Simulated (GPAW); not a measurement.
Crystal: Sn.

```xyz
2
Lattice="-2.9401 2.9401 1.5993 2.9401 -2.9401 1.5993 2.9401 2.9401 -1.5993" Properties=species:S:1:pos:R:3 pbc="T T T"
Sn    0.0000    0.0000    0.0000
Sn    0.0000    2.9401    0.7997
```

- Program: GPAW 26.7.0
- Task: relaxation of cell and atoms
- Functional: PBEsol
- Dispersion: D3(BJ)+ATM
- Potentials or basis: PAW data sets generated in the run's folder for this functional
- Cutoff: 600 eV
- Basis: pw
- k mesh: 7 × 7 × 7
- Occupations: fermi-dirac, width 0.05 eV
- Spin: no spin polarisation

At the start: pressure -4.0 GPa; volume 27.65 Å³/atom.

**Question.** How do energy, volume and symmetry change on relaxing?

**Answer.** Over 7 steps the energy falls by 27.0 meV/atom and the volume is 25.63 Å³/atom (-7.3 %); space group I4_1/amd (No. 141, to 0.05 Å).

The path:
```csv
step,energy change (eV),largest force (eV/Å),pressure (GPa),volume (Å³)
1,0.0000,0.0000,-3.96,55.30
2,-0.0182,0.0000,-3.30,54.50
3,-0.0533,0.0000,0.47,50.92
4,-0.0538,0.0000,-0.03,51.32
5,-0.0538,0.0000,0.00,51.29
6,-0.0540,0.0000,0.07,51.24
7,-0.0541,0.0000,0.05,51.26
```

Final structure:
```cif
data_structure
_symmetry_space_group_name_H-M 'P 1'
_symmetry_Int_Tables_number 1
_cell_length_a 4.3356
_cell_length_b 4.3356
_cell_length_c 4.3356
_cell_angle_alpha 97.523
_cell_angle_beta 97.523
_cell_angle_gamma 137.573
_cell_volume 51.26
loop_
_atom_site_label
_atom_site_type_symbol
_atom_site_fract_x
_atom_site_fract_y
_atom_site_fract_z
_atom_site_occupancy
Sn1 Sn 0.00000 0.00000 0.00000 1
Sn2 Sn 0.75000 0.25000 0.50000 1
```

Caveat: the real-space grid changes only in steps as the cell moves; pairwise dispersion overbinds metals, which lowers pressure and volume.

Timing: the GPAW run behind this (2 atoms in its input) needed 5.4 min (wall time) on one thread of AMD EPYC 7571. The host was shared, so the time is rough.
